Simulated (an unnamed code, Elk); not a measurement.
# Density of states of Y

```yaml
crystal:
  lattice:
    - [0.00000, 2.48500, 2.48500]
    - [2.48500, 0.00000, 2.48500]
    - [2.48500, 2.48500, 0.00000]
  atoms:
    - { symbol: Y, position: [0.00000, 0.00000, 0.00000] }
```

The cell is COD entry 1534898, as deposited and not checked against the literature; nothing was relaxed.

All numbers below come from Elk 11.2.3 with local patches, DFT, PBE, all-electron APW+lo, Dirac cores, scalar-relativistic bands.

The runs use a Γ-centred 11×11×11 k mesh, Fermi–Dirac smearing of 0.0272 eV, R·Kmax = 8 on the mean sphere radius, lmax = 10, no spin polarisation; the unnamed code's LAPW agrees with Elk's plain run of this crystal in finding no gap (where the two part, Elk's levels and gaps are left out).

States per eV and cell, averaged over 0.6 eV, from -4.9 to 3.5 eV, with energies (bin centres) from the Fermi level; empty bins are left out. The partial columns, the largest 4 alone, are parts inside the muffin-tin spheres by angular momentum, or the part between the spheres (interstitial), summed over atoms of an element.

```
E (eV)  total  interstitial   Y d   Y p   Y s
  -4.8   0.02          0.02  0.00  0.00  0.00
  -4.2   0.10          0.08  0.00  0.00  0.02
  -3.6   0.17          0.13  0.00  0.01  0.03
  -3.0   0.26          0.19  0.01  0.01  0.04
  -2.4   0.42          0.30  0.04  0.02  0.06
  -1.9   0.89          0.60  0.17  0.03  0.09
  -1.3   1.11          0.70  0.30  0.04  0.07
  -0.7   1.11          0.63  0.41  0.04  0.02
  -0.1   1.58          0.89  0.60  0.08  0.01
   0.5   1.64          0.91  0.61  0.10  0.00
   1.0   1.71          0.88  0.73  0.09  0.01
   1.6   1.15          0.53  0.57  0.04  0.01
   2.2   1.24          0.46  0.77  0.01  0.00
   2.8   1.28          0.46  0.79  0.02  0.01
   3.3   1.24          0.43  0.78  0.02  0.01
```

Task: Which of the resolved shells contributes most within 0.3 eV of the Fermi level?

Result: Y d, with 37 % of all states there; Y p follows with 6 %.

Wall-clock times: unnamed code, 5 s on one thread (processor not recorded). Some hosts were shared, so the times are rough. The unnamed code was a development build.
